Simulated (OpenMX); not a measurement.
Crystal: Nb3Au.

```
Au Nb
1.0
     5.21500    0.00000    0.00000
     0.00000    5.21500    0.00000
     0.00000    0.00000    5.21500
Au Nb
2 6
Direct
  0.50000 0.50000 0.50000
  0.00000 0.00000 0.00000
  0.00000 0.50000 0.25000
  0.00000 0.50000 0.75000
  0.50000 0.25000 0.00000
  0.75000 0.00000 0.50000
  0.50000 0.75000 0.00000
  0.25000 0.00000 0.50000
```

```yaml
Program: OpenMX 3.8.5
Task: single point
Functional: PBE
Potentials_or_basis: OpenMX 2013 PBE set, Au7.0-s3p2d2f1, Nb7.0-s3p2d2, grid cutoff 400 Ry
k_mesh: 5 × 5 × 5
Occupations: fermi-dirac, width 0.05 eV
Spin: no spin polarisation
```

On this cell: pressure 5.8 GPa; largest force zero by symmetry; band gap on the k mesh none (metal or under the smearing width).

The same run follows on a disturbed copy (atoms moved at random, drawn with an rms of 0.05 Å):

```
Au Nb
1.0
     5.21500    0.00000    0.00000
     0.00000    5.21500    0.00000
     0.00000    0.00000    5.21500
Au Nb
2 6
Direct
  0.49465 0.50225 0.49394
  0.99785 0.00243 0.99379
  0.00169 0.50504 0.24060
  0.00734 0.49176 0.74278
  0.50343 0.24737 0.01591
  0.74076 0.00427 0.50261
  0.49987 0.75484 0.00398
  0.24776 0.99606 0.49584
```

Problem. What changes?

Solution. The energy (extrapolated to zero smearing) moves by +10.6 meV/atom; pressure 6.2 GPa; largest force 0.758 eV/Å; band gap on the k mesh none (metal or under the smearing width).

Forces in eV/Å, atoms in the order of the input:
```
Au   0.406 -0.063  0.622
Au   0.108 -0.179  0.144
Nb  -0.265  0.015  0.229
Nb  -0.322  0.221  0.049
Nb  -0.191  0.441 -0.586
Nb   0.579 -0.117 -0.039
Nb   0.054 -0.491 -0.484
Nb  -0.376  0.171  0.061
```

Caveats: the basis of atomic orbitals isn't converged, which shifts pressures, moduli and gaps.

Of two timed runs behind this (PBE single point; inputs of 8 atoms), the shorter took 9.2 min of wall time and the longer 9.5 min, on one thread of Arm Neoverse V1. Launch command: `openmx Nb3Au.dat -nt 1 > Nb3Au.std`. The hosts were shared with other jobs, which can slow a run.
